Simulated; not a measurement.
A plane-wave DFT run (scalar-relativistic PAW potentials unless the input names others): input and command.

```yaml
crystal:
  lattice:
    - [4.8277049966, 0.0, 0.0]
    - [0.0, 4.8277049966, 0.0]
    - [0.0, 0.0, 3.2379909407]
  atoms:
    - { symbol: Sn, position: [0.0, 0.0, 0.0], spin: 2.0 }
    - { symbol: Sn, position: [0.5, 0.5, 0.5] }
    - { symbol: O, position: [0.2788338097, 0.2788338097, 0.0717993987] }
    - { symbol: O, position: [0.1933949133, 0.8066050867, 0.5] }
    - { symbol: O, position: [0.6933949133, 0.6933949133, 0.0] }
    - { symbol: O, position: [0.8066050867, 0.1933949133, 0.5] }
basis:
  ecutwfc: 420
kpoints:
  mp_grid: { grid: [6, 6, 8] }
hamiltonian:
  xc: pbe
scf:
  occupations: { method: gaussian, width: 0.05 }
  max_iter: 50
output:
  forces: true
  eigenvalues: true
  stress: true
```

```bash
dft run input.yaml --threads 1 --pin off --max-ram 2560MiB --backend cpu --events-out ev --progress --plain --runs-dir out
```

Task: What is wrong with this input?

Result: The program refuses it, because of a moment without spin polarisation (crystal.atoms[0].spin: not typed → 2.0). Without that key it is accepted.

Abridged log:
```
Error: inconsistent input (magnetization.spin_polarized): false but per-atom `spin:`, `per_species`, `initial_magnetization`, `magnetic_field`, or `spin_locking` is set
```